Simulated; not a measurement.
## Zr5Ge3: field gradients at two levels of theory

Cell: a Materials Project structure (computed, not necessarily an observed phase).

Space group P6_3/mcm (No. 193); a = 8.0772, c = 5.6199 Å, γ = 120.00°.

```
site  Wyckoff  site symmetry       x       y       z
 Zr1       6g            m2m  0.0000  0.7459  0.7500
 Zr7       4d            3.2  0.3333  0.6667  0.5000
  Ge       6g            m2m  0.3881  0.0000  0.7500
```

One atom of each set is listed.

First run. Method: Kohn–Sham DFT, PBE, plane waves and PAW, scalar-relativistic, 420 eV cutoff, Γ-centred 5×5×6 k-points, Fermi–Dirac smearing 0.05 eV.

```
site  V_zz (10²¹ V/m²)     η
 Zr1             -7.30  0.15
 Zr7              3.07  0.00
  Ge              7.16  0.66
```

Second run. The same atoms and settings, except that the functional is r2SCAN and the cutoff is 500 eV.

(1) What does the second run give?

## Answers

(1) 

```
site   V_zz     η  change of V_zz
 Zr1  -7.30  0.11            0.00
 Zr7   3.86  0.00           +0.79
  Ge   7.23  0.67           +0.07
```

The largest change of V_zz is on Zr7, from 3.07 to 3.86. In per cent, |V_zz| changes by 0 to +26 on Zr, +1 on Ge (all sites that start above 2).

The run finds no gap above 0.1 eV (a metal, or nearly one), so the gradients can move by 10 % or more with the k-mesh. Without spin–orbit coupling (the program notes it for Zr) the gradients can shift by some per cent, and by up to a factor of two, as the program warns.

Of two timed runs behind this (inputs of 16 atoms), the shorter needed 60 s of wall time and the longer 2.5 min, on one thread of Intel Xeon Platinum 8488C (Sapphire Rapids). Launch command: `dft run input.yaml --threads 1 --pin off --max-ram 2560MiB --backend cpu --events-out ev --progress --plain --runs-dir out`. The hosts were shared, and the program was a development build.
